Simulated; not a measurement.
# BaTiO3 (P4mm): further runs

Aim: see how the results for BaTiO3 move with the level of theory and the settings. Levels: r2SCAN, PBE. Tasks: single point, equation of state, band structure.

Everything below comes from runs of the program. Logs are shortened: lines on timing, memory, paths and dates and some standing lists are left out, and cuts for length are marked.

### 1 Starting point

It takes space group P4mm (No. 99, tetragonal). Conventional cell: a = 4.000 Å, b = 4.000 Å, c = 4.018 Å, α = 90.00°, β = 90.00°, γ = 90.00°. Ba (site symmetry 4mm) has 12 O at 2.79 to 2.88 Å as nearest neighbours. Ti (site symmetry 4mm) has 6 O at 1.89 to 2.13 Å as nearest neighbours. O (site symmetry 2mm) has 2 Ti at 2.00 Å as nearest neighbours. Around O (site symmetry 4mm) lie 2 Ti at 1.89 to 2.13 Å.

### 2 Single point, r2SCAN, spin-orbit coupling, no magnetisation, 12.08 Å³/atom (volume scaled by 0.94)

Input file input.yaml:

```yaml
crystal:
  lattice:
    - [3.9181485176, 0.0, 0.0]
    - [0.0, 3.9181485176, 0.0]
    - [0.0, 0.0, 3.9359769848]
  atoms:
    - { symbol: Ba, position: [0.0, 0.0, 0.0] }
    - { symbol: Ti, position: [0.5, 0.5, 0.49] }
    - { symbol: O, position: [0.0, 0.5, 0.517] }
    - { symbol: O, position: [0.5, 0.0, 0.517] }
    - { symbol: O, position: [0.5, 0.5, 0.019] }
hamiltonian:
  xc: r2scan
  pseudopotentials: { kind: paw_fr }
magnetization:
  noncollinear: true
  spin_orbit: true
kpoints:
  mp_grid: { grid: [7, 7, 7] }
scf:
  occupations: { method: fermi_dirac, width: 0.05 }
output:
  forces: true
  stress: true
  eigenvalues: true
```

Potentials or basis: built-in PAW.

Command:

```console
> dft run input.yaml --threads 2 --pin off --max-ram 5120MiB --backend cpu --events-out ev --progress --plain --runs-dir out
```

Log:

```text
Warning: RAYON_NUM_THREADS=2 ignored (pool sized by the plan → 2); use --threads N
Engine: dft, x86_64-unknown-linux-gnu
Pseudopotentials: kind: paw_fr
Pseudopotential: Ba, paw_fr, valence charge 10, recommended cutoff 500 eV (meta_gga), Ba.paw#standard-fr
Pseudopotential: Ti, paw_fr, valence charge 12, recommended cutoff 500 eV (meta_gga), Ti.paw#standard-fr
Pseudopotential: O, paw_fr, valence charge 6, recommended cutoff 500 eV (meta_gga), O.paw#standard-fr
Functional definition: r2SCAN
  parameter k0 = 0.174
  parameter k1 = 0.065
  parameter a1 = 4.9479
  exchange = r2scan_x(k0 = k0, k1 = k1, a1 = a1)
  correlation = r2scan_c
non-collinear run that drives no moment, with spin-orbit: no starting moment large enough to seed its density (crystal.atoms[].spin), no starting occupations that ask for one, no magnetisation constraint and no magnetic field, so the semilocal B_xc is pinned to zero
Crystal: 5 atoms, lattice volume = 60.425 Å³
Basis set: ecut = 500 eV, 1551 PW (Γ), exchange–correlation on 120×120×120 points (64 copies of the dense FFT grid, shifted against one another)
Bands: 50, of which v1, the nominal top of the filled ones, is band 40 counted from 1 (39 counted from 0)
Symmetry: 8 space group operations + 8 with time reversal
Magnetic group: BNS 99.164 (UNI 824), of the structure as read, at distance tolerance 3.9e-5 Å
k-points: 40 of 343 (time reversal used)
Projection manifold: j_resolved (fully-relativistic pseudo-atomic orbitals)
Non-local potential: Ba, projectors of the file, l = 0: 3, l = 1: 4, l = 2: 4, l = 3: 4
Non-local potential: Ti, projectors of the file, l = 0: 3, l = 1: 4, l = 2: 6, l = 3: 2
Non-local potential: O, projectors of the file, l = 0: 2, l = 1: 4, l = 2: 2
PAW form: soft (Blöchl's): semilocal exchange-correlation on the pseudo side does not see the compensation charge
PAW frozen core: Ba, regenerated for the run's functional (the file was generated under x = pbe(κ = 0.804, μ = 0.2195149727645171), c = pbe(β = 0.06672455060314922))
PAW frozen core: Ti, regenerated for the run's functional (the file was generated under x = pbe(κ = 0.804, μ = 0.2195149727645171), c = pbe(β = 0.06672455060314922))
PAW frozen core: O, regenerated for the run's functional (the file was generated under x = pbe(κ = 0.804, μ = 0.2195149727645171), c = pbe(β = 0.06672455060314922))
PAW one-centre angular grid: Ba, 302 points (default); XC on 160 Gauss nodes
PAW one-centre angular grid: Ti, 590 points (default); XC on 323 of its mesh's 2605 points in the sphere
PAW one-centre angular grid: O, 302 points (default); XC on 160 Gauss nodes
Initial density: superposition of atomic densities (chi_scale 0.1, normalization cell, long waves kept (reshape's long-wave potential 0.00 eV rms))
Initial wavefunctions: pseudopotential atomic-orbital guess
Functional: x = r2scan, c = r2scan; τ floored in thin density (d = 2e-4 eV/Å³)
SCF iter   1: F=—  HF=-10169.225539 eV  |F-HF|=—  |Δ(HF+E_count)|=         —  Δρ=5.67e-2  dr2=2.31e0  dr2_τ=7.22e-2  dr2_m=0.00e0 (ungated)  ethr=3.10e-3  |M|=0.00e0 ∫|m|=0.00e0 μB  |m|>n=0.0e0 m-floor=0.0e0 τ_xc=0.0e0  β_m=0.30  ⟨swp⟩=8.7  Hψ=10551  notcnv=0
preconditioner: auto → Resta (q_TF=auto, 2.547 Å⁻¹)  ε∞=4.6  [insulator: Δε(μ)=3.344 eV  Ē_g=14.146 eV  σ=0.050 eV  W_gap=1.00  n_scr=18 (ndim 8)  ℏωp=27.0 eV  f_vac=0.000  D(μ)=0.00/eV (n_scr^D=0)  ε∞_Penn≈4.6]
spin=Noncollinear: Resta preconditioning applied to the charge; magnetization (m_x, m_y, m_z) channels mix plain (no charge-response kernel on spin).
SCF iter   2: F=—  HF=-10169.382010 eV  |F-HF|=—  |Δ(HF+E_count)|=   1.56e-1  Δρ=3.77e-2  dr2=8.57e-1  dr2_τ=9.36e-3  dr2_m=0.00e0 (ungated)  ethr=3.10e-3  |M|=0.00e0 ∫|m|=0.00e0 μB  |m|>n=0.0e0 m-floor=0.0e0 τ_xc=0.0e0  β_m=0.50  ⟨swp⟩=4.0  Hψ=4221  notcnv=0  defer=138
SCF iter   3: F=—  HF=-10169.392988 eV  |F-HF|=—  |Δ(HF+E_count)|=   1.10e-2  Δρ=1.30e-2  dr2=8.32e-2  dr2_τ=1.76e-3  dr2_m=0.00e0 (ungated)  ethr=2.14e-3  |M|=0.00e0 ∫|m|=0.00e0 μB  |m|>n=0.0e0 m-floor=0.0e0 τ_xc=0.0e0  β_m=0.66  ⟨swp⟩=3.0  Hψ=3012  notcnv=0  defer=138
SCF iter   4: F=—  HF=-10169.400301 eV  |F-HF|=—  |Δ(HF+E_count)|=   7.31e-3  Δρ=2.82e-3  dr2=4.73e-3  dr2_τ=9.34e-5  dr2_m=0.00e0 (ungated)  ethr=2.08e-4  |M|=0.00e0 ∫|m|=0.00e0 μB  |m|>n=0.0e0 m-floor=0.0e0 τ_xc=0.0e0  β_m=0.76  ⟨swp⟩=2.1  Hψ=3564  notcnv=0  defer=134
SCF iter   5: F=—  HF=-10169.400938 eV  |F-HF|=—  |Δ(HF+E_count)|=   6.36e-4  Δρ=1.45e-3  dr2=1.44e-3  dr2_τ=1.73e-5  dr2_m=0.00e0 (ungated)  ethr=1.18e-5  |M|=0.00e0 ∫|m|=0.00e0 μB  |m|>n=0.0e0 m-floor=0.0e0 τ_xc=0.0e0  β_m=0.83  ⟨swp⟩=2.0  Hψ=3412  notcnv=0  defer=134
SCF iter   6: F=—  HF=-10169.400838 eV  |F-HF|=—  |Δ(HF+E_count)|=   9.95e-5  Δρ=6.18e-4  dr2=1.91e-4  dr2_τ=7.60e-6  dr2_m=0.00e0 (ungated)  ethr=3.60e-6  |M|=0.00e0 ∫|m|=0.00e0 μB  |m|>n=0.0e0 m-floor=0.0e0 τ_xc=0.0e0  β_m=0.72  ⟨swp⟩=2.0  Hψ=3048  notcnv=0  defer=134
SCF iter   7: F=—  HF=-10169.400826 eV  |F-HF|=—  |Δ(HF+E_count)|=   1.25e-5  Δρ=3.10e-4  dr2=5.87e-5  dr2_τ=6.80e-7  dr2_m=0.00e0 (ungated)  ethr=4.78e-7  |M|=0.00e0 ∫|m|=0.00e0 μB  |m|>n=0.0e0 m-floor=0.0e0 τ_xc=0.0e0  β_m=0.74  ⟨swp⟩=2.2  Hψ=2722  notcnv=0  defer=132
SCF iter   8: F=—  HF=-10169.400818 eV  |F-HF|=—  |Δ(HF+E_count)|=   8.29e-6  Δρ=5.07e-5  dr2=1.22e-6  dr2_τ=2.67e-8  dr2_m=0.00e0 (ungated)  ethr=1.47e-7  |M|=0.00e0 ∫|m|=0.00e0 μB  |m|>n=0.0e0 m-floor=0.0e0 τ_xc=0.0e0  β_m=0.80  ⟨swp⟩=2.3  Hψ=2734  notcnv=0  defer=130
SCF iter   9: F=-10169.400818 eV  HF=-10169.400818 eV  |F-HF|=8.97e-10  |Δ(HF+E_count)|=   2.67e-7  Δρ=6.82e-6  dr2=1.93e-8  dr2_τ=9.90e-10  dr2_m=0.00e0 (ungated)  ethr=2.50e-10  |M|=0.00e0 ∫|m|=0.00e0 μB  |m|>n=0.0e0 m-floor=0.0e0 τ_xc=0.0e0  ⟨swp⟩=11.7  Hψ=10353  notcnv=0
SCF 1 converged in 9 iterations: F = -10169.400818 eV  dr2 = 1.93e-8
SCF converged after 9 iterations
Magnetization: |M| = 0.0000 μB,  M = (+0.0000, +0.0000, +0.0000) μB
Absolute magnetization: 0.0000 μB (∫|m|)
  site 0: m = (+0.0000, +0.0000, +0.0000) μB, |m| = 0.0000 μB  (R = 1.13 Å)
  site 1: m = (+0.0000, +0.0000, +0.0000) μB, |m| = 0.0000 μB  (R = 0.76 Å)
  site 2: m = (+0.0000, +0.0000, +0.0000) μB, |m| = 0.0000 μB  (R = 0.81 Å)
  site 3: m = (+0.0000, +0.0000, +0.0000) μB, |m| = 0.0000 μB  (R = 0.81 Å)
  site 4: m = (+0.0000, +0.0000, +0.0000) μB, |m| = 0.0000 μB  (R = 0.76 Å)
Free energy (F): -10169.400818 eV
Harris-Foulkes:  -10169.400818 eV  (|F-HF|=8.97e-10)
Internal energy: -10169.400818 eV  (E = F + TS)
E sigma→0 (E₀):  -10169.400818 eV
Fermi energy:    12.068371 eV
--- Per-component energies (eV) ---
  E_band       = -138.392827
  E_kinetic    = 981.384635
  E_local      = -2025.954547  (includes V_loc(G=0)·N_el)
  E_nonlocal   = 200.038915
  E_hartree    = 799.396595
  E_xc         = -477.360834
  E_vxc        = -606.893080  (∫ρ·V_xc dr)
  E_paw        = -6771.559684  (= ΣΔE_a)
  E_vpaw       = -322.420112  (= ΣTr[D̂ρ^β])
  E_aug_tail   = 0.003082  (compensation charges beyond the density's cutoff)
  E_vtau       = 36.657561  (kinetic-family band-sum trace: ∫τ·v_τ [+ j·A + Jᵃ·Aᵃ] dr)
  E_ewald      = -2875.069290
  E_core_change = -0.279689  (= ΣΔE_core)
  E_smearing   = -0.000000  (= −TS)
  E_closure    = 0.000000  (closes the sum)
  Σ components = -10169.400818   (vs F -10169.400818, Δ=0.00e0)
--- Forces (eV/Å), atoms counted from 1 ---
  atom   1  Ba     0.00000000     0.00000000     0.11940068
  atom   2  Ti     0.00000000     0.00000000     0.14493519
  atom   3  O      0.00000000     0.00000000    -0.11782155
  atom   4  O      0.00000000     0.00000000    -0.11782155
  atom   5  O     -0.00000000     0.00000000    -0.02874887
  max |Σ_I F_I| component: 5.61e-5 eV/Å
--- Stress (GPa, compression-positive) ---
       11.320015       0.000000      -0.000000
        0.000000      11.320015       0.000000
       -0.000000       0.000000      12.439052
  P = ⅓ Tr σ = 11.6930 GPa (116.930 kbar)
--- Band table (eV; the first three rows and the last of 40) ---
  k-point 0: bands = ["-47.6304", "-47.6304", "-23.2676", "-23.2676", "-22.6302", "-22.6302", "-22.6013", "-22.6013", "-14.2796", "-14.2796", "-7.0782", "-7.0782", "-6.5218", "-6.5218", "-6.4673", "-6.4673", "-0.3855", "-0.3855", "1.4586", "1.4586", "1.4589", "1.4589", "8.4138", "8.4138", "8.6629", "8.6629", "8.6730", "8.6730", "9.4954", "9.4954", "9.5074", "9.5074", "9.5898", "9.5898", "10.5857", "10.5857", "10.7331", "10.7331", "10.7421", "10.7421", "13.2262", "13.2262", "13.4367", "13.4367", "13.4608", "13.4608", "15.6703", "15.6703", "15.7679", "15.7679"]
  k-point 1: bands = ["-47.6301", "-47.6301", "-23.2721", "-23.2721", "-22.6393", "-22.6393", "-22.6007", "-22.6007", "-14.2461", "-14.2461", "-7.1003", "-7.1003", "-6.4971", "-6.4971", "-6.4607", "-6.4607", "-0.3334", "-0.3334", "1.5012", "1.5012", "1.5431", "1.5431", "8.1514", "8.1514", "8.4696", "8.4696", "8.5865", "8.5865", "9.2905", "9.2905", "9.3191", "9.3191", "9.4200", "9.4200", "10.2128", "10.2128", "10.5548", "10.5548", "10.6327", "10.6327", "13.2524", "13.2524", "13.7967", "13.7967", "13.8200", "13.8200", "15.6707", "15.6708", "16.3221", "16.3221"]
  k-point 2: bands = ["-47.6296", "-47.6296", "-23.2827", "-23.2827", "-22.6591", "-22.6591", "-22.5995", "-22.5995", "-14.1690", "-14.1690", "-7.2461", "-7.2461", "-6.4458", "-6.4458", "-6.3295", "-6.3295", "-0.2207", "-0.2207", "1.6013", "1.6013", "1.7383", "1.7383", "7.3295", "7.3295", "8.2280", "8.2280", "8.3024", "8.3024", "8.9778", "8.9778", "9.0719", "9.0719", "9.0785", "9.0785", "9.4780", "9.4780", "10.3465", "10.3465", "10.4088", "10.4088", "13.3116", "13.3116", "14.5234", "14.5234", "14.5474", "14.5474", "15.6723", "15.6723", "17.2796", "17.2796"]
  k-point 39: bands = ["-47.6267", "-47.6267", "-23.3274", "-23.3266", "-22.6969", "-22.6960", "-22.6697", "-22.6697", "-13.9044", "-13.9043", "-6.2965", "-6.2936", "-6.1970", "-6.1918", "-6.1553", "-6.1553", "-0.9917", "-0.9601", "0.5855", "0.5879", "0.6687", "0.7056", "6.3498", "6.3501", "6.8465", "6.8475", "6.8689", "6.8691", "8.0969", "8.1229", "8.5462", "8.5798", "8.6935", "8.6954", "10.6515", "10.6534", "10.6836", "10.6848", "10.7803", "10.7819", "15.7425", "15.7463", "15.7522", "15.7571", "15.7654", "15.7741", "18.6561", "18.6876", "18.9026", "18.9139"]
```

Wall time 27 s (2 threads of Intel Xeon at 2.60GHz (Ice Lake), shared host); peak memory 0.92 GiB.

What came out:

- Free energy: -10169.4008 eV
- Pressure: 11.7 GPa
- Largest force: 0.145 eV/Å
- Band gap on the k mesh: 2.44 eV, indirect (least direct gap 2.48 eV)

Caveat: odd divisions of the mesh miss points on the zone boundary, where band edges often lie, so the gap on the mesh can be too wide; the PAW data sets come from PBE, with cores solved anew for the run's functional, which leaves a small shift of forces and pressure.

(Part 1 of 2 ends here.)
